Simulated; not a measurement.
## From the elastic tensor of Cu at 18 GPa (stress–strain coefficients) to moduli and sound speeds

Level of theory: DFT PBE, scalar-relativistic, plane waves, PAW. Plane waves to 420 eV; Γ-centred k mesh 18×18×6; Fermi-Dirac smearing of 0.15 eV. No spin polarisation.

The structure is hexagonal, space group P6_3/mmc (No. 194). The conventional cell has a = 2.482 Å, b = 2.482 Å, c = 8.121 Å, α = 90.00°, β = 90.00°, γ = 120.00°. Cu (site symmetry -3m) has 12 Cu at 2.48 to 2.49 Å as nearest neighbours. Around Cu (site symmetry -6m2) lie 12 Cu at 2.48 to 2.49 Å.

In a metal, frequencies and elastic constants depend on the k mesh and the smearing, soft modes and shear constants most. Other phases may be more stable at this pressure.

Relaxed-ion constants (GPa, on the Cartesian axes of the calculation):
```
328.9 201.7 145.4   0.0   0.0   0.0
201.7 328.9 145.4   0.0   0.0   0.0
145.4 145.4 383.5   0.0   0.0   0.0
  0.0   0.0   0.0  59.4   0.0   0.0
  0.0   0.0   0.0   0.0  59.4   0.0
  0.0   0.0   0.0   0.0   0.0  63.6
```

Density 9.743 g/cm³; 4 atoms in 43.32 Å³.

The values that follow are for a polycrystal of randomly turned grains, by Hill's mean where one number stands.

With S = C⁻¹: B_V = (C11+C22+C33+2(C12+C13+C23))/9, G_V = (C11+C22+C33−C12−C13−C23+3(C44+C55+C66))/15, 1/B_R = S11+S22+S33+2(S12+S13+S23), 15/G_R = 4(S11+S22+S33−S12−S13−S23)+3(S44+S55+S66); Hill is their mean. Then v_l = √((B+4G/3)/ρ), v_t = √(G/ρ), v_m = [(2/v_t³+1/v_l³)/3]^(−1/3) and Θ = (ħ/k_B)·v_m·(6π²n/V)^(1/3) for n atoms in the volume V; E = 9BG/(3B+G), ν = (3B−2G)/(2(3B+G)) and A^U = 5G_V/G_R + B_V/B_R − 6.

```json
{
 "Bulk modulus, Voigt / Reuss / Hill": "225.1 / 225.1 / 225.1 GPa",
 "Shear modulus, Voigt / Reuss / Hill": "73.1 / 68.0 / 70.6 GPa",
 "Young's modulus": "192 GPa",
 "Poisson ratio": "0.358",
 "Pugh ratio B/G": "3.19",
 "Universal anisotropy index": "0.37",
 "Longitudinal and transverse sound speeds": "5724 and 2691 m/s",
 "Debye temperature from the mean sound speed": "408 K"
}
```

This form isn't the element's structure at ambient conditions.

Cost: 1 run of about 6.5 core-minutes, on Intel Xeon 6975P-C (Granite Rapids) (shared hosts).

The crystal resists compression far more than shear, as expected for copper: the filled d shells repel one another when squeezed, while the delocalised s-electron bonding has little directional character to oppose changes of shape. The coincident Voigt and Reuss bulk moduli show that the linear compressibility is nearly the same along and across the stacking axis, so hydrostatic loading should barely change the axial ratio.

The elastic anisotropy therefore lies in shear. C44 and C66 are similar, at 59.4 and 63.6 GPa, but stretching the c axis against the basal plane at constant volume is much stiffer. This fits the large C33 and small C13, and recalls the stiff close-packed-layer normal of fcc copper. The B/G ratio of 3.19 suggests ductility, but it doesn't determine slip barriers or dislocation mobility. The tensor satisfies the elastic stability conditions for small homogeneous strains at this pressure, which doesn't rule out a phonon instability at finite wavevector.
